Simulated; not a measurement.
# ZrSe2 (P-3m1): phonon calculation by linear response, by script

What are the phonon frequencies of ZrSe2 (P-3m1)? A script is to give a phonon calculation by linear response; the system is ZrSe2 (P-3m1).

The COD entry's cell or inner coordinates are ideal or old and differ from later refinements, so a difference from it is no clean test against experiment.

All numbers are computed with the Python package of the program. Level of theory: DFT PBEsol, plane waves, PAW.

### Step 1. Starting point

It takes space group P-3m1 (No. 164, trigonal). Conventional cell: a = 3.798 Å, b = 3.798 Å, c = 6.192 Å, α = 90.00°, β = 90.00°, γ = 120.00°. Zr (site symmetry -3m) has 6 Se at 2.68 Å as nearest neighbours. Around Se (site symmetry 3m) lie 3 Zr at 2.68 Å.

No structure file is read: the coordinates are typed or built in the script.

### Step 2. The code

dfpt_zrse2.py reads:

```python
from pathlib import Path
import warnings

import dft as az
import numpy as np


def main() -> None:
    warnings.simplefilter("ignore", az.DeckWarning)

    lattice = az.Lattice.of(
        (3.798, 0.0, 0.0),
        (-1.899, 3.289164, 0.0),
        (0.0, 0.0, 6.192),
    )
    sites = [
        ("Zr", (0.0, 0.0, 0.0)),
        ("Se", (1 / 3, 2 / 3, 0.25)),
        ("Se", (2 / 3, 1 / 3, 0.75)),
    ]
    cell = az.Crystal(lattice=lattice)
    for symbol, position in sites:
        cell = cell.atom(symbol, position)

    model = (
        cell.calculation()
        .functional("PBEsol")
        .pseudopotentials("paw")
        .basis(21 * az.Ha)
        .occupations("Fixed")
        .scf(tolerance=1e-08)
        .kpoints(6, 6, 4)
        .phonons("dfpt", dielectric=True, lo_to_directions=[(1, 0, 0)])
    )
    done = model.run(threads=1, runs_dir="runs")
    ph = done.phonons

    print("Gamma modes (1/cm):", " ".join(f"{w:.1f}" for w in ph.gamma_omega_inv_cm))
    print("in meV:", " ".join(f"{w * 0.1239842:.2f}" for w in ph.gamma_omega_inv_cm))
    field = done.phonons_dielectric
    print("eps_inf diagonal:", np.round(np.diag(field.eps_inf), 3))
    for site, z in zip(done.lattice.sites, field.zstar_e):
        print(f"Born charge {site.symbol:2s}", np.round(np.diag(z), 3) + 0.0)
    rows = (Path(done.output_folder) / "results" / "optical_modes.tsv").read_text().splitlines()
    for line in rows:
        if not line.startswith("#"):
            print("  ".join(f"{float(v):.3f}" for v in line.split()[:8]))


if __name__ == "__main__":
    main()
```

### Step 3. The calls as engine input

The engine receives this input:

```yaml
crystal:
  lattice:
    - [3.798, 0.0, 0.0]
    - [-1.899, 3.289164, 0.0]
    - [0.0, 0.0, 6.192]
  atoms:
    - { symbol: Zr, position: [0.0, 0.0, 0.0] }
    - { symbol: Se, position: [0.3333333333333333, 0.6666666666666666, 0.25] }
    - { symbol: Se, position: [0.6666666666666666, 0.3333333333333333, 0.75] }
basis:
  ecutwfc: 571.4391111657479
kpoints:
  mp_grid:
    grid: [6, 6, 4]
hamiltonian:
  xc: pbesol
  pseudopotentials:
    kind: paw
scf:
  convergence:
    dr2_threshold: 1.0e-08
  occupations:
    method: fixed
phonons:
  method: dfpt
  dielectric: true
  lo_to_directions:
    - [1.0, 0.0, 0.0]
```

### Step 4. The run

On the command line:

```
python dfpt_zrse2.py
```

Without the output at hand: what should come out? Wanted: free energy; gap on the mesh; highest frequency.

**Answer**, as computed:

```
                       quantity                                value
                    free energy  -14981.0458 eV (-4993.6819 eV/atom)
                gap on the mesh                              0.31 eV
              highest frequency                             236 cm⁻¹
imaginary modes at these points                                 none
```

In words: No mode at these points is imaginary. Only Γ is listed, so instabilities elsewhere in the zone are not shown. The highest lies at 236 cm⁻¹ (7.1 THz). On the mesh the gap is 0.31 eV; the true edges may lie between its points. Against the measured gap of ZrSe2, 1.2 eV (indirect; quoted in “Stress-Tuned Optical Transitions in Layered 1T-MX2 (M= Hf, Zr, Sn; X= S, Se) Crystals”, 2022, arxiv:2210.12074), the calculated 0.31 eV is off by -73.8 %. Semilocal functionals underestimate gaps, which is the main cause of such a shortfall; excitons and temperature, left out, lower measured gaps and so can't explain it. What to keep in mind:
- Spin is left out of this run.
- The cell isn't relaxed first, so the values belong to this volume.
- Of the deposited cell: the entry's cell lengths or inner coordinates differ somewhat from later room-temperature determinations.
- The mesh doesn't settle the field response to the digits printed.
- The structure is taken as given; imaginary modes can come from an unrelaxed or unstable start.

**Sources of the measured values.**

“Stress-Tuned Optical Transitions in Layered 1T-MX2 (M= Hf, Zr, Sn; X= S, Se) Crystals”, 2022, arxiv:2210.12074 quotes, for a bulk crystal of ZrSe2: band gap 1.2 eV (indirect).

Run times: two timed runs behind this (inputs of 3 atoms) took 3.9 min of wall time each, on one thread of Intel Xeon 6975P-C (Granite Rapids). The hosts were shared, so the times are rough. The program was a development build.
